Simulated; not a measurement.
Runs of the program on NaVS2. Symmetry: R-3m, No. 166, trigonal system. Conventional cell: a = 3.599 Å, b = 3.599 Å, c = 19.383 Å, α = 90.00°, β = 90.00°, γ = 120.00°. V (site symmetry -3m) is surrounded by 6 S at 2.47 Å. S (site symmetry 3m) is surrounded by 3 V at 2.47 Å and 3 Na at 2.81 Å. Na (site symmetry -3m) is surrounded by 6 S at 2.81 Å. The cell comes from a database or a generator and needn't be the stable form of this composition.

| level | U | hubbard projectors | double counting | gap on the mesh (eV) | pressure (GPa) | moment (μB) | largest force (eV/Å) |
| --- | --- | --- | --- | --- | --- | --- | --- |
| r2SCAN+U | V d U = 2 eV | ortho-atomic (the default) | fll (the default) | 1.40 | 2.0 | 2.00 | 0.11 |
| r2SCAN+U | V d U = 4 eV | ortho-atomic (the default) | fll (the default) | 2.05 | 3.5 | 2.00 | 0.27 |
| r2SCAN+U | V d U = 1 eV | ortho-atomic (the default) | fll (the default) | 0.92 | 1.1 | 2.00 | 0.04 |
| r2SCAN+U | V d U = 3 eV | ortho-atomic (the default) | fll (the default) | (b) | (a) | 2.00 | 0.19 |
| r2SCAN+U | V d U = 6 eV | ortho-atomic (the default) | fll (the default) | 2.24 | 5.0 | 2.00 | 0.43 |
| r2SCAN+U | V d U = 5 eV | ortho-atomic (the default) | fll (the default) | 2.26 | 4.3 | 2.00 | 0.35 |
| r2SCAN | - | - | - | 0.23 | 0.0 | 2.00 | 0.03 |
| r2SCAN+U | V d U = 8 eV | ortho-atomic (the default) | fll (the default) | (c) | 11.1 | 2.30 | 1.54 |

Alike in all rows: task band structure; potentials or basis built-in PAW; spin collinear, ferromagnetic start; cell as given; k mesh 9 × 9 × 9; cutoff (eV) 500; smearing fermi-dirac 0.05 eV.

Q: Fill in the values left out.

A: (a) 2.8; (b) 1.75; (c) none.

Caveats: the magnetic or orbital state may not be the lowest; the PAW data sets come from PBE, with cores solved anew for the run's functional, which leaves a small shift of forces and pressure; forces of over 1 eV/Å show positions far from the minimum, so gaps and moduli don't describe the material at rest (some runs).

A k mesh can miss the band edges.

Not every run made on this cell is shown here.

Wall-clock times with 4 atoms in the input: r2SCAN band structure, 48 s; r2SCAN+U band structure (7 runs), 2.7 to 4.1 min each. They ran on 2 threads of Arm Neoverse V2. Launch command: `dft run input.yaml --threads 2 --pin off --max-ram 5632MiB --backend cpu --events-out ev --progress --plain --runs-dir out`. The times give a sense of scale, and aren't a controlled comparison. The hosts were shared, so the times are rough. The program was a development build.
